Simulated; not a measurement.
Property card for MgRh

All numbers below come from DFT r2SCAN, scalar-relativistic, plane waves, PAW.

Cutoff 500 eV; k points 14×14×14 on the computed 2-atom cell (Γ-centred); Gaussian smearing, width 0.10 eV; no spin polarisation.

The structure is relaxed at this level of theory with its symmetry kept. Whether it is the stable form of this composition wasn't checked.

```xyz
2
Lattice="3.0904 0.0000 0.0000 0.0000 3.0904 0.0000 0.0000 0.0000 3.0904" Properties=species:S:1:pos:R:3 pbc="T T T"
Mg    0.0000    0.0000    0.0000
Rh    1.5452    1.5452    1.5452
```

(1) Formation energy from the elements' standard states (uncorrected)?

(2) Density of states at the Fermi level?

(3) Löwdin character within 0.5 eV of the Fermi level?

(4) Bulk modulus?

(5) Its pressure derivative?

(6) Bader charges (e)?

Results:

(1) -0.466 eV/atom.

(2) 0.91 states/eV per cell.

(3) Rh 4d 75 %, Mg 3s 10 %, unprojected 9 %.

(4) 127 GPa.

(5) 4.5.

(6) Mg (1 in the cell) 1.58, Rh (1 in the cell) -1.58.

Run times: 10 of the runs behind this took 7.6 to 33 s of wall time each (median 8.4 s), on 1 to 4 threads of Arm Neoverse V1 (where recorded). Some hosts were shared, and the program was a development build.
